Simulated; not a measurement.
CrB2:

```
CELL_PARAMETERS angstrom
2.97000 0.00000 0.00000
-1.48500 2.57210 0.00000
0.00000 0.00000 3.07000
ATOMIC_POSITIONS crystal
Cr 0.00000 0.00000 0.00000
B 0.66667 0.33333 0.50000
B 0.33333 0.66667 0.50000
```

| Quantity | Value |
| --- | --- |
| Program | unnamed code |
| Task | single point |
| Functional | PBEsol |
| Potentials or basis | built-in PAW |
| Cutoff | 420 eV (not typed: the program's choice for these potentials) |
| k mesh | 10 × 10 × 9 |
| Occupations | fermi-dirac, width 0.05 eV |
| Spin | collinear spin, ferromagnetic start |
| Starting moments | [3.0, 0.0, 0.0] μB |

On this cell: pressure -11.3 GPa; largest force under 0.003 eV/Å; net moment 1.15 μB per cell; site moments Cr +1.08; B -0.01 μB; band gap on the k mesh none (metal or under the smearing width).

The same run follows on a disturbed copy (atoms moved at random, drawn with an rms of 0.05 Å):

```xyz
3
Lattice="2.9700 0.0000 0.0000 -1.4850 2.5721 0.0000 0.0000 0.0000 3.0700" Properties=species:S:1:pos:R:3 pbc="T T T"
Cr   -0.0009    0.0522    0.0087
B     1.4756    0.8775    1.4885
B     0.0186    1.6813    1.5774
```

Q: What does the disturbed cell give?

A: The energy (extrapolated to zero smearing) moves by +21.6 meV/atom; pressure -10.7 GPa; largest force 1.299 eV/Å; net moment 1.10 μB per cell; site moments Cr +1.02; B -0.01 μB; band gap on the k mesh none (metal or under the smearing width).

Forces in eV/Å, atoms in the order of the input:
```
Cr   0.037 -0.515 -0.087
B    0.528 -0.586  0.477
B   -0.566  1.102 -0.391
```

Stress tensor (GPa, compression positive):
```
 -6.84  -1.68   0.03
 -1.68 -11.26  -0.07
  0.03  -0.07 -13.96
```

Caveats: a cell with one magnetic atom can't hold antiferromagnetic order, which such compounds often take; the PAW data sets come from PBE, with cores solved anew for the run's functional, which leaves a small shift of forces and pressure.

Timing: of two timed runs behind this (PBEsol single point; inputs of 3 atoms), the shorter took 12 s of wall time and the longer 79 s, on one thread of Intel Xeon at 2.3 GHz. Launch command: `dft run input.yaml --threads 1 --pin off --max-ram 3584MiB --backend cpu --events-out ev --progress --plain --runs-dir out`. The hosts were shared, so the times are rough. The program was a development build.
